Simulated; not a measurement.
# CoH: the effect of fixed moment

The system is CoH.

```
CELL_PARAMETERS angstrom
0.00000 1.84296 1.84296
1.84296 0.00000 1.84296
1.84296 1.84296 0.00000
ATOMIC_POSITIONS crystal
Co 0.00000 0.00000 0.00000
H 0.50000 0.50000 0.50000
```

The cell comes from a database or a generator and needn't be the stable form of this composition.

Alike in all runs:

* Program: an electronic-structure code
* Task: single point
* Functional: PBE
* Potentials or basis: built-in PAW
* Cutoff: 420 eV (not typed: the program's choice for these potentials)
* k mesh: 10 × 10 × 10
* Occupations: fermi-dirac, width 0.05 eV

One run gave: energy over the lowest run 19.6 meV/atom; pressure 7.2 GPa. Which fixed moment did it use?
A. 1.5
B. 1
C. 2
D. 2.5
E. 0.5

A.

```csv
fixed moment,spin,starting moments,energy over the lowest run (meV/atom),pressure (GPa)
0,"collinear spin, program default start",-,74.8,-1.5
0.5,"collinear spin, ferromagnetic start","[0.5, 0.0] μB",49.7,-1.0
1,"collinear spin, ferromagnetic start","[1.0, 0.0] μB",0.0,1.2
1.5,"collinear spin, ferromagnetic start","[1.5, 0.0] μB",19.6,7.2
2,"collinear spin, ferromagnetic start","[2.0, 0.0] μB",203.5,18.2
2.5,"collinear spin, ferromagnetic start","[2.5, 0.0] μB",716.0,37.9
3,"collinear spin, ferromagnetic start","[3.0, 0.0] μB",1332.2,58.6
4,"collinear spin, ferromagnetic start","[4.0, 0.0] μB",3084.7,105.6
```

Caveats: the total moment is fixed, so each spin has its own Fermi level; the thresholds are loose for stress; the pressure on the cell as given is tens of GPa (some runs).

Time and hardware: 8 timed runs behind this (PBE single point; inputs of 2 atoms) needed 0.44 to 0.9 s of wall time each (median 0.73 s), on 2 threads of Arm Neoverse V2. Launch command: `dft run input.yaml --threads 2 --pin off --max-ram 5632MiB --backend cpu --events-out ev --progress --plain --runs-dir out`. The hosts were shared with other jobs. The program was a development build.
